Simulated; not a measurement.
# A relaxed cell of Ta3Sn against its rivals

Atoms and cell were relaxed at zero pressure (2.9 % in volume from the start). The relaxed cell:

```
Sn Ta
1.0
     5.32154    0.00000    0.00000
     0.00000    5.32154    0.00000
     0.00000    0.00000    5.32154
Sn Ta
2 6
Direct
  0.00000 0.00000 0.00000
  0.50000 0.50000 0.50000
  0.25000 0.00000 0.50000
  0.50000 0.75000 0.00000
  0.75000 0.00000 0.50000
  0.50000 0.25000 0.00000
  0.00000 0.50000 0.75000
  0.00000 0.50000 0.25000
```

Space group Pm-3n (No. 223); conventional cell a = 5.322 Å, b = 5.322 Å, c = 5.322 Å, α = 90.00°, β = 90.00°, γ = 90.00°.

All energies were calculated with an electronic-structure code (PBE; 420 eV; 7×7×7 Γ-centred mesh; fermi-dirac occupations of width 0.100 eV). Spin: none; no U, no spin-orbit coupling.

Task: What is its formation energy?

Result: -0.035 eV an atom at 0 K against the elements' lowest computed crystals and the free molecules of gases, with no empirical correction.

Task: Does it lie on the convex hull?

Result: Among the phases that we computed and relaxed alike, the lowest mixture with other formulas is 62 % Ta + 38 % TaSn$_{2}$ (shares of atoms). The cell lies 30 meV an atom below it, so this formula doesn't split. No lower structure of the same formula is in the table beyond the error of 20 meV, so it is stable at this level.

The start was: a database entry at a slightly scaled volume.

Caveats: differences under 20 meV an atom lie within the error of meshes and cutoff; the relaxation keeps the start's symmetry, so a distorted cell may lie lower.

The run behind this (8 atoms in its input) took 2 min of wall time on 2 threads (processor not recorded). The command was `dft run input.yaml --threads 2 --pin off --max-ram 2560MiB --backend cpu --events-out ev --progress --plain --runs-dir out`. The program was a development build.
